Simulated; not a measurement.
An 8-atom cell of CsI (Fm-3m) from a materials database, relaxed with r2SCAN. Space group Fm-3m (No. 225), cubic; conventional cell a = 7.786 Å, 58.99 Å³ an atom. Around Cs lie 6 I at 3.89 Å; around I lie 6 Cs at 3.89 Å. The runs used a cell of 8 atoms, 4 times the primitive one, so meshes, points and the kind of gap refer to a folded zone.

The questions ask for values computed with an electronic-structure code on this geometry. (Simulation; no magnetic order is allowed.)

Task: Is there a gap with PBE, and of what kind?

Result: PBE gives a direct gap of 3.93 eV at Γ.

Task: How does the gap change from PBE to PBE+SOC (2×6×4)?

Result: With PBE+SOC the gap is 3.61 eV and direct, at Γ. The gap differs by -0.31 eV from PBE's.

Task: Estimate the gap with r2SCAN on 2×6×4.

Result: r2SCAN gives a direct gap of 4.48 eV at Γ. The gap differs by +0.55 eV from PBE's.

Task: What does HSE06 give for the gap (2×4×2 mesh)?

Result: The HSE06 gap is direct at Γ: 4.89 eV. The gap differs by +0.96 eV from PBE's.

Task: Roughly how does the cost of the HSE06 run (2×4×2) compare with r2SCAN's (2×6×4)?

Result: About 12 times as much (23 core-minutes against 110 core-seconds, on 4 threads of Arm Neoverse V2 (shared host)).

Only the levels marked +SOC include spin-orbit coupling.

The meshes of the hybrids are coarse, so their gaps aren't converged to the digits shown.
